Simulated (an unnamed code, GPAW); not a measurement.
# CO$_{2}$ with GLLB-SC from a Python script

These are simulated results from GPAW 26.7.0, not measurements. The cell began as a database structure and was relaxed with r2SCAN+rVV10 in plane waves (unnamed code). All runs are without spin polarisation.

It is orthorhombic, Cmce (No. 64); a = 5.286 Å, b = 4.760 Å, c = 6.427 Å in the conventional setting, 13.47 Å³ an atom. C has 2 O at 1.16 Å; O has 1 C at 1.16 Å.

GLLB-SC is a model potential. Its fundamental gap is the Kohn-Sham gap plus a derivative discontinuity, which the script evaluates at the band edges among the listed k points. Its total energy isn't variational and serves nothing here.

The script, run.py:

```python
import json
from ase import Atoms
from gpaw import GPAW, PW, FermiDirac

atoms = Atoms(['C', 'C', 'O', 'O', 'O', 'O'],
              cell=[[2.64290367, -2.37987408, 0.0], [2.64290367, 2.37987408, 0.0], [0.0, 0.0, 6.42703353]],
              scaled_positions=[[0.0, 0.0, 0.0], [0.5, 0.5, 0.5], [0.803731878, 0.196268122, 0.892865252], [0.196268122, 0.803731878, 0.107134748], [0.696268122, 0.303731878, 0.392865252], [0.303731878, 0.696268122, 0.607134748]],
              pbc=True)
calc = GPAW(mode=PW(400), xc='GLLBSC', kpts={'size': (6, 6, 4), 'gamma': True},
            occupations=FermiDirac(0.02), maxiter=100, legacy_gpaw=True, txt='gpaw.txt')
atoms.calc = calc
res = {'energy': atoms.get_potential_energy(force_consistent=True)}
res['electrons'] = calc.get_number_of_electrons()
res['k'] = calc.get_ibz_k_points().tolist()
res['levels'] = [calc.get_eigenvalues(kpt=i).tolist() for i in range(len(res['k']))]
points = [[0.0, 0.0, 0.0], [0.5, 0.5, 0.0], [0.452715, 0.547285, 0.0], [-0.452715, 0.452715, 0.0], [0.0, 0.0, 0.5], [-0.452715, 0.452715, 0.5], [0.452715, 0.547285, 0.5], [0.5, 0.5, 0.5], [0.0, 0.5, 0.0]]
bands = calc.fixed_density(kpts=points, symmetry='off', nbands=round(res['electrons']) // 2 + 6, convergence={'bands': -2}, txt='bands.txt')
res['points'] = [bands.get_eigenvalues(kpt=i).tolist() for i in range(len(points))]
homo, lumo = bands.get_homo_lumo()
potential = calc.hamiltonian.xc.response.calculate_discontinuity_potential(homo, lumo)
res['discontinuity'] = bands.hamiltonian.xc.response.calculate_discontinuity(potential)
json.dump(res, open('results.json', 'w'))
print('free energy (eV):', round(res['energy'], 5))
```

Command: `python run.py`.

The log gpaw.txt, trimmed of paths, versions and times, then the last line on the terminal. An iter line gives the energy in eV and the logarithms of the changes of orbitals (plane waves alone) and density (c: converged):

```
___ ___ ___ _ _ _
 |   |   |_  | | | |

 | | | | | . | | | |

 |__ |  _|___|_____|  26.7.0
 |___|_|

Input parameters:
  kpts: {gamma: True,
         size: (6, 6, 4)}
  maxiter: 100
  mode: {ecut: 400.0,
         name: pw}
  occupations: {fixmagmom: False,
                name: fermi-dirac,
                width: 0.02}
  xc: GLLBSC

System changes: positions, numbers, cell, pbc, initial_charges, initial_magmoms

Initialize ...

species:
  C:
    name:    Carbon
    Z:       6.0
    valence: 4
    core:    2
    charge:  0.0  # [|e|]
    compensation charges:
      type: gauss
      rc: 0.20  # [Å]
      lmax: 2
    cutoffs:
      filter: 1.14  # [Å]
      core: 1.14  # [Å]
    projectors
    | kind |    occ | energy [eV] | rcut [Å] |

    |------|--------|-------------|----------|

    |   2s |  2.000 |     -16.165 |    0.635 |

    |   2p |  2.000 |      -7.173 |    0.635 |

    |    s |        |      11.046 |    0.635 |

    |    p |        |      20.038 |    0.635 |

    |    d |        |       0.000 |    0.635 |

    Using partial waves for C as LCAO basis

  O:
    name:    Oxygen
    Z:       8.0
    valence: 6
    core:    2
    charge:  0.0  # [|e|]
    compensation charges:
      type: gauss
      rc: 0.21  # [Å]
      lmax: 2
    cutoffs:
      filter: 1.17  # [Å]
      core: 0.83  # [Å]
    projectors
    | kind |    occ | energy [eV] | rcut [Å] |

    |------|--------|-------------|----------|

    |   2s |  2.000 |     -28.986 |    0.688 |

    |   2p |  4.000 |     -13.358 |    0.598 |

    |    s |        |      -1.774 |    0.688 |

    |    p |        |      13.853 |    0.598 |

    |    d |        |       0.000 |    0.619 |

    Using partial waves for O as LCAO basis

Reference energy: -10180.207498  # eV

Spin-paired calculation

Convergence criteria:
 Maximum [total energy] change in last 3 cyles: 0.0005 eV / valence electron
 Maximum integral of absolute [dens]ity change: 0.0001 electrons / valence electron
 Maximum integral of absolute [eigenst]ate change: 4e-08 eV^2 / valence electron
 Maximum number of scf [iter]ations: 100
 (Square brackets indicate name in SCF output, whereas a 'c' in
 the SCF output indicates the quantity has converged.)

Symmetries present (total): 4

  ( 1  0  0)  ( 0  1  0)  ( 0 -1  0)  (-1  0  0)
  ( 0  1  0)  ( 1  0  0)  (-1  0  0)  ( 0 -1  0)
  ( 0  0  1)  ( 0  0 -1)  ( 0  0  1)  ( 0  0 -1)

144 k-points: 6 x 6 x 4 Monkhorst-Pack grid + [1/12,1/12,1/8]
47 k-points in the irreducible part of the Brillouin zone
       k-points in crystal coordinates                weights
   0:     0.00000000    0.00000000    0.00000000          1/144
   1:     0.00000000    0.00000000    0.25000000          2/144
   2:     0.00000000    0.00000000    0.50000000          1/144
   3:     0.16666667   -0.16666667   -0.25000000          2/144
   4:     0.16666667   -0.16666667    0.00000000          2/144
   5:     0.16666667   -0.16666667    0.25000000          2/144
   6:     0.16666667   -0.16666667    0.50000000          2/144
   7:     0.16666667    0.00000000   -0.25000000          4/144
   8:     0.16666667    0.00000000    0.00000000          4/144
   9:     0.16666667    0.00000000    0.25000000          4/144
          ...
  46:     0.50000000    0.50000000    0.50000000          1/144

Wave functions: Plane wave expansion
  Cutoff energy: 400.000 eV
  Number of coefficients (min, max): 1457, 1488
  Pulay-stress correction: 0.000000 eV/Ang^3 (de/decut=0.000000)
  Using FFTW library
  ScaLapack parameters: grid=1x1, blocksize=None
  Wavefunction extrapolation:
    Improved wavefunction reuse through dual PAW basis

Occupation numbers: Fermi-Dirac:
  width: 0.0200  # eV

Eigensolver
   Davidson(niter=2)

Densities:
  Coarse grid: 18*18*30 grid
  Fine grid: 36*36*60 grid
  Total Charge: 0.000000

Density mixing:
  Method: separate
  Backend: msr1
  Linear mixing parameter: 0.05
  old densities: 10
  Width of damping distribution: 1.1
  Damping of long wavelength oscillations: 20

Hamiltonian:
  XC and Coulomb potentials evaluated on a 36*36*60 grid
  Using the GLLBSC Exchange-Correlation functional
  External potential:
    NoExternalPotential

XC parameters: GLLBSC functional being used consists of
  -----------------------------------------------------------------------
  | Weight | Module     | Description                                   |

  -----------------------------------------------------------------------
  |  1.000 | SCREENING  | GGA_X_PBE_SOL with 2 nearest neighbor stencil |

  |  1.000 | RESPONSE   | eps=0.0500 eV                                 |

  |  1.000 | XC         | GGA_C_PBE_SOL with 2 nearest neighbor stencil |

  -----------------------------------------------------------------------

Total number of cores used: 1

Number of atoms: 6
Number of atomic orbitals: 24
Number of bands in calculation: 24
Number of valence electrons: 32
Bands to converge: occupied

... initialized

Initializing position-dependent things.

Density initialized from atomic densities
Creating initial wave functions:
  24 bands from LCAO basis set
Positions:
   0 C      0.000000    0.000000    0.000000    ( 0.0000,  0.0000,  0.0000)
   1 C      2.642904    0.000000    3.213517    ( 0.0000,  0.0000,  0.0000)
   2 O      2.642904   -1.445687    5.738475    ( 0.0000,  0.0000,  0.0000)
   3 O      2.642904    1.445687    0.688559    ( 0.0000,  0.0000,  0.0000)
   4 O      2.642904   -0.934187    2.524958    ( 0.0000,  0.0000,  0.0000)
   5 O      2.642904    0.934187    3.902075    ( 0.0000,  0.0000,  0.0000)

Unit cell:
           periodic     x           y           z      points  spacing
  1. axis:    yes    2.642904   -2.379874    0.000000    18     0.1965
  2. axis:    yes    2.642904    2.379874    0.000000    18     0.1965
  3. axis:    yes    0.000000    0.000000    6.427034    30     0.2142

  Lengths:   3.556507   3.556507   6.427034
  Angles:   90.000000  90.000000  84.004620

Effective grid spacing dv^(1/3) = 0.2026

iter:   1   -46.374681
iter:   2   -46.025536   -1.48  -0.85
iter:   3   -40.714660   -0.51  -0.86
iter:   4   -40.307315   -1.32  -0.97
iter:   5   -40.939469   -1.35  -1.39
iter:   6   -39.980662   -2.13  -1.58
iter:   7   -39.836208   -2.62  -2.03
iter:   8   -40.138121   -2.93  -1.95
iter:   9   -40.158438   -3.84  -2.81
iter:  10   -40.166340   -5.25  -3.07
iter:  11   -40.158274c  -5.69  -3.30
iter:  12   -40.158373c  -6.98  -4.33c
iter:  13   -40.158667c  -8.10c -4.70c

Converged after 13 iterations.

Energy contributions relative to reference atoms: (reference = -10180.207498)

Kinetic:        +20.866773
Potential:      -19.314885
External:        +0.000000
XC:             -41.332744
Entropy (-ST):   -0.000000
Local:           -0.377811
SIC:             +0.000000
--------------------------
Free energy:    -40.158667
Extrapolated:   -40.158667

GLLBSC response reference energy: -5.11140 eV (from HOMO)

Showing only first 2 kpts
 Kpt  Band  Eigenvalues  Occupancy
  0    14     -5.73936    2.00000
  0    15     -5.63469    2.00000
  0    16      2.79864    0.00000
  0    17      2.95026    0.00000

  1    14     -5.79990    2.00000
  1    15     -5.68001    2.00000
  1    16      3.03757    0.00000
  1    17      3.10371    0.00000

Fermi level: -3.44134

Gap: 7.910 eV
Transition (v -> c):
  (s=0, k=44, n=15, [0.50, 0.50, 0.00]) -> (s=0, k=0, n=16, [0.00, 0.00, 0.00])
Direct/indirect transitions are different
Direct gap: 8.433 eV
Transition at: (s=0, k=0, n=15, [0.00, 0.00, 0.00])

free energy (eV): -40.15867
```

The gap in the log is over the mesh alone; results.json adds the listed points. GLLB-SC gives a gap of 10.86 eV (7.910 eV Kohn-Sham over the listed points plus 2.949 eV discontinuity). On the same cell, plane-wave PBE (unnamed code, 8×8×4 k points and the special points) gives a gap of 6.70 eV and r2SCAN a gap of 7.31 eV; on shared hosts these took about 5.1 and 15 core-seconds on the 6-atom cell. Semilocal gaps usually lie below measured ones.
